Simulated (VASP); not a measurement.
# SnS2 (P6_3mc) in VASP: further runs, part 2 of 2

VASP 6.6.1. Earlier steps stand in the parts before.

### 3 Relaxation of cell and atoms, PBE+D3(BJ)

This run uses another cell than the first one, of 24.06 Å³/atom, 1.063 times its volume.

Contents of INCAR:

```
SYSTEM = SnS2
PREC = Accurate
ENCUT = 600
EDIFF = 1E-7
ISMEAR = 0
SIGMA = 0.02
LREAL = .FALSE.
LASPH = .TRUE.
NELM = 80
ALGO = Fast
ISIF = 3
LWAVE = .FALSE.
LCHARG = .FALSE.
GGA = PE
IVDW = 12
IBRION = 2
NSW = 100
EDIFFG = -0.005
```

Contents of KPOINTS:

```
regular mesh
0
G
  9 9 4
  0 0 0
```

Contents of POSCAR:

```
SnS2
1.0
    3.6758468805      0.0000000000      0.0000000000
   -1.8379234402      3.1833767789      0.0000000000
    0.0000000000      0.0000000000     12.3389486200
Sn S
2 4
Direct
    0.3333333300      0.6666666700      0.6250100700
    0.6666666700      0.3333333300      0.1250100700
    0.6666666700      0.3333333300      0.7434041200
    0.3333333300      0.6666666700      0.2434041200
    0.0000000000      0.0000000000      0.0065878100
    0.0000000000      0.0000000000      0.5065878100
```

Potentials or basis: VASP PAW PBE potentials, release 64 (Sn_d, S).

Started as:

```console
$ cat potpaw_PBE.64/Sn_d/POTCAR potpaw_PBE.64/S/POTCAR > POTCAR
$ mpirun -np 1 vasp_std > vasp.out
```

Wall time 27 min (1 thread of AMD EPYC 9R45 (Zen 5), shared host); peak memory 0.38 GiB.

It converged, with:

```
Free energy                            : -28.2726 eV
Relaxed volume                         : 22.63 Å³/atom
Relaxed cell                           : a = 3.666 Å, b = 3.666 Å, c = 11.666 Å, α = 90.00°, β = 90.00°, γ = 120.00°
Space group after relaxing (to 0.05 Å) : P6_3mc (No. 186)
Energy gained by relaxing              : 7.6 meV/atom
Ionic steps                            : 14
Pressure after relaxing                : 0.0 GPa
Largest force after relaxing           : 0.005 eV/Å
Band gap on the k mesh                 : 1.17 eV, indirect (least direct gap 1.49 eV)
Dispersion energy per atom             : -0.327 eV
```

Forces in eV/Å, atoms in the order of the input:
```
Sn   0.000  0.000  0.003
Sn   0.000  0.000  0.003
S    0.000  0.000  0.002
S    0.000  0.000  0.002
S    0.000  0.000 -0.005
S    0.000  0.000 -0.005
```

Step by step:
| step | energy change (eV) | largest force (eV/Å) | pressure (GPa) | volume (Å³) |
| --- | --- | --- | --- | --- |
| 1 | 0.0000 | 0.2316 | -0.02 | 144.39 |
| 2 | -0.0075 | 0.0948 | -0.46 | 144.33 |
| 3 | -0.0086 | 0.0198 | -0.69 | 144.30 |
| 4 | -0.0137 | 0.0348 | -0.33 | 143.02 |
| 5 | -0.0167 | 0.0565 | 0.22 | 141.16 |
| 6 | -0.0229 | 0.0576 | 0.22 | 140.43 |
| 7 | -0.0375 | 0.0655 | 0.24 | 138.22 |
| 8 | -0.0419 | 0.0853 | 0.51 | 133.73 |
| 9 | -0.0447 | 0.0844 | 0.38 | 135.48 |
| 10 | -0.0420 | 0.1212 | -0.82 | 136.85 |
| 11 | -0.0458 | 0.0124 | -0.04 | 135.95 |
| 12 | -0.0458 | 0.0071 | -0.01 | 135.84 |
| 13 | -0.0458 | 0.0068 | -0.01 | 135.85 |
| 14 | -0.0458 | 0.0046 | 0.01 | 135.79 |

Final structure:
```xyz
6
Lattice="3.6661 0.0000 0.0000 -1.8331 3.1750 0.0000 0.0000 0.0000 11.6659" Properties=species:S:1:pos:R:3 pbc="T T T"
Sn    0.0000    2.1166    7.2920
Sn    1.8331    1.0583    1.4591
S     1.8331    1.0583    8.7697
S     0.0000    2.1166    2.9367
S     0.0000    0.0000   11.6448
S     0.0000    0.0000    5.8118
```

Levels at points of the mesh, in eV from the valence-band top:
| k point | band 22 | band 23 | band 24 | band 25 | band 26 | band 27 | band 28 | band 29 | band 30 | band 31 |
| --- | --- | --- | --- | --- | --- | --- | --- | --- | --- | --- |
| (0.00, 0.00, 0.00) | -0.44 | -0.44 | -0.28 | -0.28 | -0.01 | 1.78 | 3.02 | 3.54 | 3.69 | 5.14 |
| (0.00, 0.00, 0.50) | -0.75 | -0.35 | -0.35 | -0.35 | -0.35 | 2.53 | 2.53 | 3.61 | 3.61 | 5.21 |

Caveat: spin-orbit coupling is left out, which moves the levels of the heavy elements; an odd mesh through Γ misses points on the zone boundary, where band edges often lie.

### 4 Single point, PBE+D3(BJ)

Contents of INCAR:

```
SYSTEM = SnS2
PREC = Accurate ; ENCUT = 520
EDIFF = 1E-6 ; ISMEAR = 0
SIGMA = 0.02 ; LREAL = .False.
LASPH = .True. ; NELM = 80
ALGO = Normal ; ISIF = 2
LWAVE = .False. ; LCHARG = .False.
LDIPOL = .True. ; IDIPOL = 3
DIPOL = 0.5 0.5 0.500 ; GGA = PE
IVDW = 12 ; NBANDS = 20
```

Contents of KPOINTS:

```
regular mesh
0
Gamma
  9 9 1
  0 0 0
```

Contents of POSCAR:

```
SnS2
1.0
    3.6646491341      0.0000000000      0.0000000000
   -1.8323245670      3.1736792461      0.0000000000
    0.0000000000      0.0000000000     31.9155374577
S Sn
2 1
Direct
    0.0000000000      0.0000000000      0.4535123761
    0.6666666667      0.3333333333      0.5465163381
    0.3333333333      0.6666666667      0.5000147046
```

Potentials or basis: VASP PAW PBE potentials, release 64 (S, Sn_d).

Started as:

```console
$ cat potpaw_PBE.64/S/POTCAR potpaw_PBE.64/Sn_d/POTCAR > POTCAR
$ mpirun -np 1 vasp_std > vasp.out
```

OUTCAR:

```text
SYSTEM = SnS2
   PREC = Accurate
   ENCUT = 520
   EDIFF = 1E-6
   ISMEAR = 0
   LREAL = .False.
   LASPH = .True.
   NELM = 80
   ISIF = 2
   GGA = PE
   IVDW = 12
 IVDW          = 12

 ion  position               nearest neighbor table
   1  0.000  0.000  0.454-   3 2.58   3 2.58   3 2.58
   2  0.667  0.333  0.547-   3 2.58   3 2.58   3 2.58
   3  0.333  0.667  0.500-   2 2.58   2 2.58   2 2.58   1 2.58   1 2.58   1 2.58

  LATTYP: Found a hexagonal cell.
 ALAT       =     3.6646491341
 C/A-ratio  =     8.7090295114

  Lattice vectors:

 A1 = (   3.6646491341,   0.0000000000,   0.0000000000)
 A2 = (  -1.8323245670,   3.1736792461,   0.0000000000)
 A3 = (   0.0000000000,   0.0000000000,  31.9155374577)

Analysis of symmetry for initial positions (statically):
=====================================================================
 Subroutine PRICEL returns:
 Original cell was already a primitive cell.

 Routine SETGRP: Setting up the symmetry group for a
 hexagonal supercell.

 Subroutine GETGRP returns: Found 12 space group operations
 (whereof  6 operations were pure point group operations)
[... 162 lines left out ...]

 val. band max:       -4.6896041618   @ k =   0.1111   0.0000   0.0000
 cond. band min:      -3.0552307586   @ k =   0.4444   0.0000   0.0000
 fundamental gap:      1.6343734032
 Fermi energy:        -4.5457636663

 k-point     1 :       0.0000    0.0000    0.0000
  band No.  band energies     occupation
      1     -25.4580      2.00000
      2     -25.4580      2.00000
      3     -25.4163      2.00000
      4     -25.3916      2.00000
      5     -25.3916      2.00000
      6     -18.0910      2.00000
[... 265 lines left out ...]
     19       4.5715      0.00000
     20       4.5723      0.00000

------------------------ aborting loop because EDIFF is reached ----------------------------------------

 vacuum level on the upper side and lower side of the slab       (xc-potential included)        -0.006        -0.008

 Edisp (eV)   -0.69575

 E8    (eV) :    -0.3052

  FORCE on cell =-STRESS in cart. coord.  units (eV):
  Direction    XX          YY          ZZ          XY          YZ          ZX
  --------------------------------------------------------------------------------------
  -------------------------------------------------------------------------------------
  Total      -0.06155    -0.06155    -0.04677    -0.00000     0.00000    -0.00000
  in kB      -0.26568    -0.26568    -0.20188    -0.00000     0.00000    -0.00000
  external pressure =       -0.24 kB  Pullay stress =        0.00 kB

 VOLUME and BASIS-vectors are now :
 -----------------------------------------------------------------------------
  energy-cutoff  :      520.00
  volume of cell :      371.19
      direct lattice vectors                 reciprocal lattice vectors
     3.664649134  0.000000000  0.000000000     0.272877420  0.157545852  0.000000000
    -1.832324567  3.173679246  0.000000000     0.000000000  0.315091703  0.000000000
     0.000000000  0.000000000 31.915537458     0.000000000  0.000000000  0.031332701

 POSITION                                       TOTAL-FORCE (eV/Angst)
 -----------------------------------------------------------------------------------
      0.00000      0.00000     14.47409        -0.000000      0.000000      0.007668
      1.83232      1.05789     17.44236         0.000000      0.000000     -0.007668
     -0.00000      2.11579     15.95824        -0.000000      0.000000     -0.000000
 -----------------------------------------------------------------------------------
    total drift:                               -0.000001      0.000000      0.021359

  FREE ENERGIE OF THE ION-ELECTRON SYSTEM (eV)
  ---------------------------------------------------
  free  energy   TOTEN  =       -13.9023597304 eV

  energy  without entropy=      -13.9023597304  energy(sigma->0) =      -13.90235973

 vacuum level on the upper side and lower side of the slab         2.057         2.054
```

stdout:

```text
POSCAR found type information on POSCAR S Sn
 POSCAR found :  2 types and       3 ions
 scaLAPACK will be used
 LDA part: xc-table for (Slater+PW92), standard interpolation
 POSCAR, INCAR and KPOINTS ok, starting setup
 FFT: planning ... GRIDC
 FFT: planning ... GRID_SOFT
 FFT: planning ... GRID
 WAVECAR not read
 entering main loop
```

Run time: 80 s. Hardware: 1 thread of AMD EPYC 9R45 (Zen 5), shared host; peak memory 0.44 GiB.

What came out:

```
Free energy                : -13.9024 eV
Largest force              : 0.008 eV/Å
Band gap on the k mesh     : 1.63 eV, indirect (least direct gap 1.88 eV)
Dispersion energy per atom : -0.232 eV
```

Forces on the atoms (eV/Å):
```
S    0.000  0.000  0.008
S    0.000  0.000 -0.008
Sn   0.000  0.000  0.000
```

Caveat: spin-orbit coupling is left out, which moves the levels of the heavy elements.

### 5 Single point, PBE+D3(BJ)

Contents of INCAR:

```
ALGO = Normal ; DIPOL = 0.5 0.5 0.500
EDIFF = 1E-6 ; ENCUT = 520
GGA = PE ; IDIPOL = 3
ISIF = 2 ; ISMEAR = 0
IVDW = 12 ; LASPH = T
LCHARG = F ; LDIPOL = T
LREAL = F ; LWAVE = F
NBANDS = 20 ; NELM = 100
PREC = Accurate ; SIGMA = 0.02
```

Contents of KPOINTS:

```
k-points
0
Gamma
  9 9 1
```

Contents of POSCAR:

```
SnS2
1.0
    3.6686004725      0.0000000000      0.0000000000
   -1.8343002362      3.1771012055      0.0000000000
    0.0000000000      0.0000000000     31.9155374577
S Sn
2 1
Direct
    0.0000000000      0.0000000000      0.4536625580
    0.6666666667      0.3333333333      0.5463374420
    0.3333333333      0.6666666667      0.5000434188
```

Started as:

```console
$ cat potpaw_PBE.64/S/POTCAR potpaw_PBE.64/Sn_d/POTCAR > POTCAR
$ mpirun -np 1 vasp_std > vasp.out
```

Wall time 81 s (1 thread of AMD EPYC 9R45 (Zen 5), shared host); peak memory 0.44 GiB.

It converged, with:

| Quantity | Value |
| --- | --- |
| Free energy | -13.9021 eV |
| Largest force | 0.048 eV/Å |
| Band gap on the k mesh | 1.65 eV, indirect (least direct gap 1.89 eV) |
| Dispersion energy per atom | -0.232 eV |

Forces in eV/Å, atoms in the order of the input:
```
S    0.000  0.000 -0.021
S    0.000  0.000  0.048
Sn   0.000  0.000 -0.026
```

Levels at points of the mesh, in eV from the valence-band top:
```tsv
k point	band 10	band 11	band 12	band 13	band 14	band 15	band 16	band 17
(0.00, 0.00, 0.00)	-0.47	-0.47	-0.09	-0.09	2.45	3.86	5.47	5.47
```

Caveat: spin-orbit coupling is left out, which moves the levels of the heavy elements.

### 6 Single point, PBE+D3(BJ)

This run uses another cell than the first one, of 24.06 Å³/atom, 1.063 times its volume.

Contents of INCAR:

```
SYSTEM = SnS2
PREC = Accurate
ENCUT = 520
EDIFF = 1E-7
ISMEAR = 0
SIGMA = 0.1
LREAL = .False.
LASPH = .True.
NELM = 80
ALGO = Normal
ISIF = 2
LWAVE = .False.
LCHARG = .False.
GGA = PE
IVDW = 12
NBANDS = 35
```

Contents of KPOINTS:

```
Automatic mesh
0
Gamma
  6 6 2
  0 0 0
```

Contents of POSCAR:

```
SnS2
1.0
    3.6758468805      0.0000000000      0.0000000000
   -1.8379234402      3.1833767789      0.0000000000
    0.0000000000      0.0000000000     12.3389486200
Sn S
2 4
Direct
    0.3333333300      0.6666666700      0.6250100700
    0.6666666700      0.3333333300      0.1250100700
    0.6666666700      0.3333333300      0.7434041200
    0.3333333300      0.6666666700      0.2434041200
    0.0000000000      0.0000000000      0.0065878100
    0.0000000000      0.0000000000      0.5065878100
```

Potentials or basis: VASP PAW PBE potentials, release 64 (Sn_d, S).

Started as:

```console
$ cat potpaw_PBE.64/Sn_d/POTCAR potpaw_PBE.64/S/POTCAR > POTCAR
$ mpirun -np 1 vasp_std > vasp.out
```

Run time: 43 s. Hardware: 1 thread of AMD EPYC 9R45 (Zen 5), shared host; peak memory 0.25 GiB.

The run converged. Its results:

```yaml
Free_energy: -28.2154 eV
Pressure: 0.0 GPa
Largest_force: 0.226 eV/Å
Band_gap_on_the_k_mesh: 1.44 eV, indirect (least direct gap 1.63 eV)
Dispersion_energy_per_atom: -0.306 eV
```

Forces on the atoms (eV/Å):
```
Sn   0.000  0.000  0.002
Sn   0.000  0.000  0.002
S    0.000  0.000  0.224
S    0.000  0.000  0.224
S    0.000  0.000 -0.226
S    0.000  0.000 -0.226
```

Stress tensor (GPa, compression positive):
```
-0.15  0.00  0.00
 0.00 -0.15  0.00
 0.00  0.00  0.19
```

Levels at points of the mesh, in eV from the valence-band top:
```
           k point  band 22  band 23  band 24  band 25  band 26  band 27  band 28  band 29  band 30  band 31
(0.00, 0.00, 0.00)    -0.20    -0.20    -0.13    -0.13    -0.05     2.04     2.99     3.74     3.82     5.37
(0.50, 0.00, 0.00)    -1.96    -0.69    -0.39    -0.28    -0.20     1.44     1.72     4.64     4.92     6.09
(0.00, 0.00, 0.50)    -0.55    -0.16    -0.16    -0.16    -0.16     2.60     2.60     3.78     3.78     5.40
(0.50, 0.00, 0.50)    -2.03    -0.56    -0.56    -0.30    -0.30     1.64     1.64     4.74     4.74     6.21
```

Caveat: spin-orbit coupling is left out, which moves the levels of the heavy elements.

### 7 Overview

```tsv
task	potentials or basis	cell	k mesh	cutoff (eV)	smearing	dipole correction	gap on the mesh (eV)	pressure (GPa)	largest force (eV/Å)
single point	VASP PAW PBE potentials, release 64 (Sn_d, S)	P6_3mc, 22.64 Å³/atom	9 × 9 × 4	520	gaussian 0.02 eV	no	1.16	-0.1	0.01
relaxation of cell and atoms	VASP PAW PBE potentials, release 64 (Sn_d, S)	relaxed	9 × 9 × 4	600	gaussian 0.02 eV	no	1.17	0.0	-
single point	VASP PAW PBE potentials, release 64 (S, Sn_d)	P-3m1, 123.73 Å³/atom	9 × 9 × 1	520	gaussian 0.02 eV	yes	1.63	-	0.01
single point	VASP PAW PBE potentials, release 64 (S, Sn_d)	P3m1, 124.0 Å³/atom	9 × 9 × 1	520	gaussian 0.02 eV	yes	1.65	-	0.05
single point	VASP PAW PBE potentials, release 64 (Sn_d, S)	P6_3mc, 24.06 Å³/atom	6 × 6 × 2	520	gaussian 0.1 eV	no	1.44	0.0	0.23
```

Alike in all rows: level PBE+D3(BJ); no spin polarisation.

Caveats: spin-orbit coupling is left out, which moves the levels of the heavy elements; an odd mesh through Γ misses points on the zone boundary, where band edges often lie (some runs).

Total energies depend on the potentials used, so only differences within one code and one set of settings carry meaning.
